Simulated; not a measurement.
# ZrSe2 (P-3m1): settings compared

One crystal, ZrSe2, is run at these levels: revPBE, revPBE+D3(BJ), revPBE+D3(BJ)+ATM, revPBE+D4; tasks: relaxation of cell and atoms.

Program: an electronic-structure code. These are calculated values, not measurements. Logs are shortened: lines on timing, memory, paths and dates and some standing lists are left out, and cuts for length are marked.

## Step 1: The structure

The structure is trigonal, space group P-3m1 (No. 164). The conventional cell has a = 3.798 Å, b = 3.798 Å, c = 6.192 Å, α = 90.00°, β = 90.00°, γ = 120.00°. Zr (site symmetry -3m) has 6 Se at 2.68 Å as nearest neighbours. Se (site symmetry 3m) has 3 Zr at 2.68 Å as nearest neighbours.

## Step 2: Relaxation of cell and atoms, revPBE

Contents of input.yaml:

```yaml
crystal:
  lattice:
    - [3.798, 0.0, 0.0]
    - [-1.899, 3.2891644836, 0.0]
    - [0.0, 0.0, 6.192]
  atoms:
    - { symbol: Zr, position: [0.0, 0.0, 0.0] }
    - { symbol: Se, position: [0.6666666667, 0.3333333333, 0.75] }
    - { symbol: Se, position: [0.3333333333, 0.6666666667, 0.25] }
kpoints:
  mp_grid: { grid: [8, 8, 5] }
scf:
  occupations: { method: fermi_dirac, width: 0.05 }
hamiltonian:
  xc: revpbe
  pseudopotentials: { kind: all_electron, lapw: { basis_error: 0.002 } }
output:
  forces: true
  stress: true
relax:
  f_tol: 0.02
  max_steps: 60
  cell: {}
```

Potentials or basis: all-electron LAPW, scalar-relativistic.

Run with:

```
$ dft run input.yaml --threads 2 --pin off --max-ram 6144MiB --backend cpu --events-out ev --progress --plain --runs-dir out
```

What it wrote:

```text
Warning: RAYON_NUM_THREADS=2 ignored (pool sized by the plan → 2); use --threads N
The last accepted step is kept in <dir> (removed where the run ends without a failure and the disk answers)
LAPW: plane waves up to 7.821 Å⁻¹, error target 2.0e-3 eV per atom; small_component_spin mean_spin; Se in spheres of 1.294 Å, 24 of its electrons in bands, Dirac shells []; Zr in spheres of 1.309 Å, 30 of its electrons in bands, Dirac shells [] (how accurate: hamiltonian.pseudopotentials.lapw.basis_error, Limitations)
Engine: dft, aarch64-unknown-linux-gnu
Pseudopotentials: kind: all_electron
Pseudopotential: Zr, LAPW, valence charge 30, lapw/all_electron/scalar/gaussian/Zr, Koelling and Harmon's equation, gaussian nucleus
Pseudopotential: Se, LAPW, valence charge 24, lapw/all_electron/scalar/gaussian/Se, Koelling and Harmon's equation, gaussian nucleus
Functional definition: revPBE
  parameter kappa = 1.245
  parameter beta = 0.06672455060314922
  exchange = pbe_x(kappa = kappa, mu = beta*pi^2/3)
  correlation = pbe_c(beta = beta)
Crystal: 3 atoms, lattice volume = 77.352 Å³
Basis set: ecut = 233.02363424094258 eV, 615 PW (Γ), exchange–correlation at level 2
Bands: 47, of which v1, the nominal top of the filled ones, is band 39 counted from 1 (38 counted from 0)
Symmetry: 12 space group operations
Space group: P-3m1 (ITA 164), of the structure as read, at distance tolerance 4.3e-5 Å
k-points: 40 of 320
Non-local potential: Zr, projectors of the file, none
Non-local potential: Se, projectors of the file, none
Initial density: superposition of atomic densities (chi_scale 0.1, normalization cell, long waves kept (reshape's long-wave potential 0.17 eV rms))
Initial wavefunctions: plane waves of lowest kinetic energy (no species holds an atomic orbital)
Functional: x = revpbe(κ = 1.245, μ = 0.2195149727645171), c = pbe(β = 0.06672455060314922)
[... 267 lines left out ...]
basis re-selected at this cell: Δ(F+E_penalty+E_count) = -1.013e-4 eV, ΔP = -0.000 GPa vs the last step (what re-selecting the basis moved, after the strain that the cell walked since its last selection, with what the two solves' SCF thresholds leave and, on support functions, any second-order correction that the steps lacked; it is no measure of the basis error at this ecutwfc). This SCF's stress stands 5.59e-3 GPa from its target on what of the cell is left free (relax.cell.stress_tol is 5.00e-2 GPa) and its largest allowed force component is 1.78e-4 eV/Å (relax.f_tol is 2.00e-2 eV/Å): within both
SCF converged after 2 iterations
Free energy (F): -230196.074526 eV
Harris-Foulkes:  -230196.074525 eV  (|F-HF|=3.94e-8)
Internal energy: -230196.074362 eV  (E = F + TS)
E sigma→0 (E₀):  -230196.074444 eV
Entropy (-TS):   -0.000163 eV (-0.054 meV/atom)
Fermi energy:    4.896993 eV
--- Per-component energies (eV) ---
  E_band       = -7872.312260
  E_kinetic    = 236553.701669
  E_xc         = -7915.862515
  E_electrostatic = -458833.913516  (all electrons and nuclei)
  E_smearing   = -0.000163  (= −TS)
  E_closure    = 0.000000  (closes the sum)
  E_atoms      = -230178.530230  (free atoms, spherical and without spin; not in F)
  Σ components = -230196.074526   (vs F -230196.074526, Δ=0.00e0)
  Basis errors (estimates in eV, not in F): energy 8.5e-4 per atom: plane waves 7.5e-4 (4.5e-4 summed), levels above the bands 8.6e-71, relativity 4.3e-7, radial functions 9.6e-5, core shells 4.1e-10; eigenvalues (radial functions only) 1.8e-6; not estimated: angular momenta, meshes, grids; target (lapw.basis_error) 2.0e-3; muffin-tin radii Se 1.327 Å, Zr 1.348 Å
--- Forces (eV/Å), atoms counted from 1 ---
  atom   1  Zr     0.00000000    -0.00000000     0.00000000
  atom   2  Se     0.00000000     0.00000000    -0.00017791
  atom   3  Se     0.00000000     0.00000000     0.00017791
  max |Σ_I F_I| component: 4.63e-18 eV/Å
--- Stress (GPa, compression-positive) ---
       -0.001526       0.000000       0.000000
        0.000000      -0.001526      -0.000000
        0.000000      -0.000000       0.005590
  P = ⅓ Tr σ = 0.0008 GPa (0.008 kbar)
--- Band table (eV; the first three rows and the last of 40) ---
  k-point 0: bands = ["-395.1511", "-307.9490", "-307.9490", "-307.9466", "-202.5233", "-202.5233", "-165.0736", "-165.0736", "-165.0732", "-165.0519", "-165.0519", "-141.9208", "-141.9208", "-141.9208", "-141.9208", "-141.9185", "-141.9185", "-44.8997", "-42.0882", "-42.0882", "-42.0880", "-42.0880", "-42.0823", "-42.0823", "-42.0820", "-42.0820", "-42.0805", "-42.0804", "-22.9184", "-22.8203", "-22.8203", "-8.1519", "-7.3029", "0.7310", "2.1805", "2.1805", "3.6629", "4.6167", "4.6167", "5.7847", "5.7847", "6.3545", "8.9299", "9.0649", "9.0649", "10.0585", "11.8963"]
  k-point 1: bands = ["-395.1511", "-307.9490", "-307.9490", "-307.9466", "-202.5233", "-202.5233", "-165.0736", "-165.0736", "-165.0732", "-165.0519", "-165.0519", "-141.9208", "-141.9208", "-141.9208", "-141.9208", "-141.9185", "-141.9185", "-44.8997", "-42.0882", "-42.0882", "-42.0880", "-42.0880", "-42.0823", "-42.0823", "-42.0820", "-42.0820", "-42.0805", "-42.0804", "-22.9184", "-22.8203", "-22.8203", "-8.1515", "-7.3034", "0.7402", "2.1806", "2.1806", "3.6247", "4.6166", "4.6166", "5.7847", "5.7847", "6.3814", "9.0658", "9.0658", "9.1093", "10.0594", "11.3088"]
  k-point 2: bands = ["-395.1511", "-307.9490", "-307.9490", "-307.9466", "-202.5233", "-202.5233", "-165.0736", "-165.0736", "-165.0732", "-165.0519", "-165.0519", "-141.9208", "-141.9208", "-141.9208", "-141.9208", "-141.9185", "-141.9185", "-44.8997", "-42.0882", "-42.0882", "-42.0880", "-42.0880", "-42.0823", "-42.0823", "-42.0820", "-42.0820", "-42.0805", "-42.0804", "-22.9184", "-22.8203", "-22.8203", "-8.1510", "-7.3043", "0.7553", "2.1806", "2.1806", "3.5645", "4.6163", "4.6163", "5.7846", "5.7846", "6.4216", "9.0671", "9.0671", "9.6200", "10.0585", "10.4197"]
  k-point 39: bands = ["-395.1511", "-307.9490", "-307.9490", "-307.9466", "-202.5233", "-202.5233", "-165.0736", "-165.0736", "-165.0732", "-165.0519", "-165.0519", "-141.9208", "-141.9208", "-141.9208", "-141.9208", "-141.9185", "-141.9185", "-44.8903", "-42.0880", "-42.0879", "-42.0878", "-42.0858", "-42.0821", "-42.0821", "-42.0820", "-42.0819", "-42.0801", "-42.0801", "-22.9489", "-22.9052", "-22.8770", "-7.2244", "-7.1281", "0.9335", "1.3610", "1.8331", "2.4772", "2.5405", "2.9456", "6.3187", "7.0748", "7.1531", "8.7339", "9.3549", "11.6978", "11.9338", "12.5059"]
--- Relaxed structure (15 steps of the walk, 15 accepted, 1 SCFs on fresh bases) ---
  F+E_penalty+E_count = -230196.07452552 eV   max|allowed force component| = 1.779e-4 eV/Å   (the final SCF, on the basis selected at the relaxed cell)
  cell:  # Å, volume = 114.8980 Å³
    - [3.8306080166678456, -2.6895619323081867e-33, -3.204584429984222e-33]
    - [-1.9153040083339228, 3.317403854374678, 5.706344276268954e-17]
    - [-3.3586301270111294e-33, 1.0742449620557733e-16, 9.041619641522734]
  atoms:
    - { symbol: Zr, position: [-2.8300648637894713e-35, -4.126211274802084e-34, 1.4941632006690844e-18] }
    - { symbol: Se, position: [0.6666666666666665, 0.33333333333333326, 0.8250673555507996] }
    - { symbol: Se, position: [0.33333333333333326, 0.6666666666666665, 0.17493264444920056] }
```

It took 2.6 min on 2 threads of Arm Neoverse V2, shared host; peak memory 0.47 GiB.

What came out:

- Free energy: -230196.0745 eV
- Relaxed volume: 38.30 Å³/atom
- Relaxed cell: a = 3.831 Å, b = 3.831 Å, c = 9.042 Å, α = 90.00°, β = 90.00°, γ = 120.00°
- Space group after relaxing (to 0.05 Å): P-3m1 (No. 164)
- Energy gained by relaxing: 44.9 meV/atom
- Ionic steps: 16
- Pressure after relaxing: 0.0 GPa
- Band gap on the k mesh: 0.59 eV, indirect (least direct gap 1.17 eV)

Step by step:
```tsv
step	energy change (eV)	largest force (eV/Å)	volume (Å³)
1	0.0000	0.3332	77.35
2	-0.0248	0.5961	83.96
3	-0.0773	0.1059	88.14
4	-0.0989	0.1119	88.18
5	-0.1120	0.0651	90.67
6	-0.1222	0.0551	94.65
7	-0.1288	0.0084	99.01
8	-0.1315	0.0659	102.94
9	-0.1329	0.0697	107.01
10	-0.1341	0.0373	110.47
11	-0.1343	0.0081	110.70
12	-0.1344	0.0016	112.30
13	-0.1345	0.0076	114.13
14	-0.1345	0.0014	114.64
15	-0.1345	0.0002	114.90
16	-0.1346	0.0002	114.90
```

Final structure:
```cif
data_structure
_symmetry_space_group_name_H-M 'P 1'
_symmetry_Int_Tables_number 1
_cell_length_a 3.8306
_cell_length_b 3.8306
_cell_length_c 9.0416
_cell_angle_alpha 90.000
_cell_angle_beta 90.000
_cell_angle_gamma 120.000
_cell_volume 114.90
loop_
_atom_site_label
_atom_site_type_symbol
_atom_site_fract_x
_atom_site_fract_y
_atom_site_fract_z
_atom_site_occupancy
Zr1 Zr 0.00000 0.00000 0.00000 1
Se1 Se 0.66667 0.33333 0.82507 1
Se2 Se 0.33333 0.66667 0.17493 1
```

Levels at points of the mesh, in eV from the valence-band top:
```
            k point  band 35  band 36  band 37  band 38  band 39  band 40  band 41  band 42  band 43  band 44
 (0.00, 0.00, 0.00)    -2.44    -2.44    -0.95     0.00     0.00     1.17     1.17     1.74     4.31     4.45
(0.00, -0.50, 0.00)    -3.01    -2.40    -2.35    -1.42    -1.03     0.60     2.57     2.90     4.69     5.15
```

Caveat: the volume moved by over 15 %; an odd mesh through Γ misses points on the zone boundary, where band edges often lie; this functional lacks dispersion, which binds the layers, so the pressure and a relaxed spacing across them are unreliable, and here the layers came unbound.

## Step 3: Relaxation of cell and atoms, revPBE+D3(BJ)

Changes to input.yaml since step 2:

```diff
@@ -15,2 +15,3 @@
   xc: revpbe
+  dispersion: d3bj
   pseudopotentials: { kind: all_electron, lapw: { basis_error: 0.002 } }
```

Potentials or basis: all-electron LAPW, scalar-relativistic.

Run with:

```
$ dft run input.yaml --threads 2 --pin off --max-ram 6144MiB --backend cpu --events-out ev --progress --plain --runs-dir out
```

Run time: 42 s. Hardware: 2 threads of Arm Neoverse V2, shared host; peak memory 0.42 GiB.

The run converged. Its results:

* Free energy: -230198.1902 eV
* Relaxed volume: 23.47 Å³/atom
* Relaxed cell: a = 3.710 Å, b = 3.710 Å, c = 5.906 Å, α = 90.00°, β = 90.00°, γ = 120.00°
* Space group after relaxing (to 0.05 Å): P-3m1 (No. 164)
* Energy gained by relaxing: 27.1 meV/atom
* Ionic steps: 6
* Pressure after relaxing: 0.0 GPa

The path:
| step | energy change (eV) | largest force (eV/Å) | volume (Å³) |
| --- | --- | --- | --- |
| 1 | 0.0000 | 0.3639 | 77.35 |
| 2 | -0.0203 | 0.7366 | 70.09 |
| 3 | -0.0774 | 0.0703 | 71.49 |
| 4 | -0.0811 | 0.0176 | 70.33 |
| 5 | -0.0812 | 0.0002 | 70.41 |
| 6 | -0.0812 | 0.0002 | 70.41 |

Final structure:
```cif
data_structure
_symmetry_space_group_name_H-M 'P 1'
_symmetry_Int_Tables_number 1
_cell_length_a 3.7102
_cell_length_b 3.7102
_cell_length_c 5.9060
_cell_angle_alpha 90.000
_cell_angle_beta 90.000
_cell_angle_gamma 120.000
_cell_volume 70.41
loop_
_atom_site_label
_atom_site_type_symbol
_atom_site_fract_x
_atom_site_fract_y
_atom_site_fract_z
_atom_site_occupancy
Zr1 Zr 0.00000 0.00000 0.00000 1
Se1 Se 0.66667 0.33333 0.72812 1
Se2 Se 0.33333 0.66667 0.27188 1
```

## Step 4: Relaxation of cell and atoms, revPBE+D3(BJ)+ATM

Changes to input.yaml since step 3:

```diff
@@ -15,3 +15,3 @@
   xc: revpbe
-  dispersion: d3bj
+  dispersion: d3bjatm
   pseudopotentials: { kind: all_electron, lapw: { basis_error: 0.002 } }
```

Run with:

```
$ dft run input.yaml --threads 2 --pin off --max-ram 6144MiB --backend cpu --events-out ev --progress --plain --runs-dir out
```

Wall time 41 s (2 threads of Arm Neoverse V2, shared host); peak memory 0.42 GiB.

The run converged. Its results:

```
Free energy                            : -230198.1186 eV
Relaxed volume                         : 23.65 Å³/atom
Relaxed cell                           : a = 3.718 Å, b = 3.718 Å, c = 5.928 Å, α = 90.00°, β = 90.00°, γ = 120.00°
Space group after relaxing (to 0.05 Å) : P-3m1 (No. 164)
Energy gained by relaxing              : 23.1 meV/atom
Ionic steps                            : 6
Pressure after relaxing                : 0.0 GPa
```

Step by step:
| step | energy change (eV) | largest force (eV/Å) | volume (Å³) |
| --- | --- | --- | --- |
| 1 | 0.0000 | 0.3645 | 77.35 |
| 2 | -0.0027 | 0.7742 | 70.36 |
| 3 | -0.0657 | 0.0591 | 72.10 |
| 4 | -0.0692 | 0.0142 | 70.97 |
| 5 | -0.0693 | 0.0009 | 70.96 |
| 6 | -0.0693 | 0.0008 | 70.96 |

Final structure:
```
Zr Se
1.0
     3.71780    0.00000    0.00000
    -1.85890    3.21971    0.00000
     0.00000    0.00000    5.92804
Zr Se
1 2
Direct
  0.00000 0.00000 0.00000
  0.66667 0.33333 0.72937
  0.33333 0.66667 0.27063
```

## Step 5: Relaxation of cell and atoms, revPBE+D4

Changes to input.yaml since step 4:

```diff
@@ -15,3 +15,3 @@
   xc: revpbe
-  dispersion: d3bjatm
+  dispersion: d4
   pseudopotentials: { kind: all_electron, lapw: { basis_error: 0.002 } }
```

Run with:

```
$ dft run input.yaml --threads 2 --pin off --max-ram 6144MiB --backend cpu --events-out ev --progress --plain --runs-dir out
```

Wall time 39 s (2 threads of Arm Neoverse V2, shared host); peak memory 0.42 GiB.

The run converged. Its results:

```yaml
Free_energy: -230197.5074 eV
Relaxed_volume: 24.57 Å³/atom
Relaxed_cell: a = 3.745 Å, b = 3.745 Å, c = 6.068 Å, α = 90.00°, β = 90.00°, γ = 120.00°
Space_group_after_relaxing_to_0.05_Å: P-3m1 (No. 164)
Energy_gained_by_relaxing: 9.6 meV/atom
Ionic_steps: 5
Pressure_after_relaxing: 0.0 GPa
```

The path:
```tsv
step	energy change (eV)	largest force (eV/Å)	volume (Å³)
1	0.0000	0.3391	77.35
2	-0.0284	0.0140	74.21
3	-0.0288	0.0108	73.73
4	-0.0288	0.0009	73.70
5	-0.0288	0.0009	73.70
```

Final structure:
```
Zr Se
1.0
     3.74513    0.00000    0.00000
    -1.87257    3.24338    0.00000
     0.00000    0.00000    6.06758
Zr Se
1 2
Direct
  0.00000 0.00000 0.00000
  0.66667 0.33333 0.73659
  0.33333 0.66667 0.26341
```

## Step 6: Overview

```tsv
level	pressure (GPa)	relaxed volume (Å³/atom)
revPBE	0.0	38.30
revPBE+D3(BJ)	0.0	23.47
revPBE+D3(BJ)+ATM	0.0	23.65
revPBE+D4	0.0	24.57
```

Alike in all rows: task relaxation of cell and atoms; potentials or basis all-electron LAPW, scalar-relativistic; no spin polarisation; cell relaxed; k mesh 8 × 8 × 5; smearing fermi-dirac 0.05 eV; basis error allowed 0.002 eV/atom.

Caveats: the volume moved by over 15 % (some runs); an odd mesh through Γ misses points on the zone boundary, where band edges often lie (some runs); this functional lacks dispersion, which binds the layers, so the pressure and a relaxed spacing across them are unreliable, and here the layers came unbound (some runs).

Compare energies only between runs with the same functional and basis.
